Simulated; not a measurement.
Mg3Mn under changes of volume

One of the cells (20.103 Å³/atom); the others are scaled copies at fixed shape and fractional positions:

```
CELL_PARAMETERS angstrom
3.09514 0.00000 0.00000
0.00000 4.90047 0.00000
0.00000 0.00000 5.30145
ATOMIC_POSITIONS crystal
Mn 0.00000 0.00000 0.16772
Mg 0.00000 0.50000 0.84228
Mg 0.50000 0.50000 0.32385
Mg 0.50000 0.00000 0.66615
```

The cell comes from a database or a generator and needn't be the stable form of this composition.

- Program: an electronic-structure code
- Functional: PBE
- Potentials or basis: built-in PAW
- Cutoff: 420 eV (not typed: the program's choice for these potentials)
- k mesh: 9 × 6 × 5
- Occupations: fermi-dirac, width 0.05 eV
- Spin: collinear spin, ferromagnetic start
- Starting moments: [4.0, 0.0, 0.0, 0.0] μB

```csv
volume (Å³/atom),energy over the lowest point (meV/atom),pressure (GPa),moment (μB per cell),largest force (eV/Å)
18.896,9.54,2.8,3.60,0.050
19.299,?,?,?,?
19.701,0.75,0.8,3.69,0.054
20.103,0.00,-0.1,3.73,0.056
20.505,1.36,-0.9,3.77,0.058
20.907,4.62,-1.7,3.81,0.060
21.309,9.62,-2.3,3.85,0.062
```

Task: What does the run at 19.299 Å³/atom give?

Result: Energy over the lowest point 3.85 meV/atom; pressure 1.7 GPa; moment 3.64 μB per cell; largest force 0.052 eV/Å.

Worked out: A Birch-Murnaghan fit of order 3 (a polynomial in V^(-2/3)) to the other rows has its minimum at 20.04 Å³/atom with B0 = V·E''(V) = 43 GPa and B' = 4.0 at fixed shape and positions, which overstates the stiffness. It gives 3.84 meV/atom at 19.299 Å³/atom, against the run's 3.85, and -dE/dV = 1.7 GPa, against 1.7. A straight line through the other rows of the moment, of slope 0.103 μB per Å³/atom, gives 3.65 μB, against the run's 3.64.

Energies are extrapolated to zero smearing.

Timing: 7 timed runs behind this (PBE single point; inputs of 4 atoms) took 21 to 34 s of wall time each (median 28 s), on 2 threads of Intel Xeon at 2.5 GHz (Skylake/Cascade Lake). Launch command: `dft run input.yaml --threads 2 --pin off --max-ram 5120MiB --backend cpu --events-out ev --progress --plain --runs-dir out`. The hosts were shared, so the times are rough. The program was a development build.
